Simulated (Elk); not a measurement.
The system is MnSe.

```xyz
2
Lattice="0.0000 2.7343 2.7343 2.7343 0.0000 2.7343 2.7343 2.7343 0.0000" Properties=species:S:1:pos:R:3 pbc="T T T"
Se    2.7343    2.7343    2.7343
Mn    0.0000    0.0000    0.0000
```

The cell is a database's computed one.

Base run:

| Quantity | Value |
| --- | --- |
| Program | Elk 11.2.3 (patched build) |
| Functional | LDA |
| Potentials or basis | APW+lo |
| rgkmax | 8 |
| k mesh | 6 × 6 × 6 |
| Occupations | fermi-dirac, width 0.05 eV |
| Spin | collinear spin, ferromagnetic start, spin-orbit coupling |
| Seed fields in the spheres | [0.0, 4.0] a.u. |

Its results: net moment 4.53 μB per cell; site moments Se +0.09; Mn +4.16 μB.

Problem. The run is repeated on the same cell with these changes: k mesh from 6 × 6 × 6 to 8 × 8 × 8; spin from collinear spin, ferromagnetic start, spin-orbit coupling to collinear spin, ferromagnetic start. What comes out?

Solution. Net moment 4.65 μB per cell; site moments Se +0.12; Mn +4.23 μB.

Several settings changed at once, so the effect can't be laid on one alone.

Caveats: no other magnetic states were tried; a cell with one magnetic atom can't hold antiferromagnetic order, which such compounds often take.

Wall-clock times with 2 atoms in the input: LDA band structure, 51 s; LDA band structure with spin-orbit coupling, 78 s. They ran on 4 threads of Arm Neoverse V2. Launch command: `OMP_NUM_THREADS=4 elk`. The times give a sense of scale, and aren't a controlled comparison. The hosts were shared with other jobs, which can slow a run.
